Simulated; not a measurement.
A series in volume per atom on SrCd

Periodic Kohn-Sham DFT of a crystal at fixed atoms; pressure and stress are positive in compression; the energy is the free energy less that of spherical unpolarised free atoms; site moments are those in the method's own spheres, positive along +z. The results are calculated, by an electronic-structure code.

Cell of the first row (space group Pm-3m, No. 221):
```
cell vectors (Å)
   3.9220     0.0000     0.0000
   0.0000     3.9220     0.0000
   0.0000     0.0000     3.9220
atoms (fractions of the cell vectors)
Sr  0.50000  0.50000  0.50000
Cd  0.00000  0.00000  0.00000
```

Settings of every row: method frozen-core PAW; functional PBE; relativity scalar; k mesh 10x10x10; filling fermi-dirac; smearing width 0.08 eV; wave cutoff 420 eV; paw set soft_2.

Atom start moment: 0 on all atoms.

```csv
row,volume per atom (Å³),pressure (GPa)
1,30.164,?
2,31.11,2.393
3,32.072,1.421
4,33.034,0.586
5,33.996,-0.133
```

Question: what pressure should row 1 give?

Worked fit of pressure. Take u = (V_r/V)^(2/3) − 1 with V_r = 32.553 Å³ an atom, which is twice the finite (Eulerian) strain; such expansions in the strain, on which the Birch-Murnaghan equation of state is built, carry the rest volume and the bulk modulus. The shown rows have u = 0.03069, 0.00997, -0.00973, -0.0285. Least squares give pressure = 0.9878 + 42.429 × u + 109.18 × u² GPa; a straight line predicts inner rows, each left out in turn, worse (root mean square 0.061 against 0.0015 GPa). The rows lie off it by 0.000, -0.001, 0.001, 0.000. The pressure vanishes at u = -0.0249, or V = 33.81 Å³ an atom, and there the bulk modulus at fixed shape and fractions is B = −V dP/dV = (2/3)(1 + u) dP/du = 24.1 GPa. The withheld row has u = 0.05213, so the fit gives 0.9878 + 42.429 × (0.05213) + 109.18 × (0.05213)² = 3.496 GPa.

The calculation gave 3.504 GPa. The fit lies 0.008 GPa (0.22 % of the column's range) below it; its largest miss of a shown row is 0.001 GPa. This row lies beyond the range of the fit.

Run times: 5 timed runs behind this (inputs of 2 atoms) took 5.1 to 15 s of wall time each (median 5.2 s), on one thread (processor not recorded). Launch command: `dft run input.yaml --threads 1 --pin off --max-ram 2048MiB --backend cpu --events-out ev --progress --plain --runs-dir out`. The program was a development build.
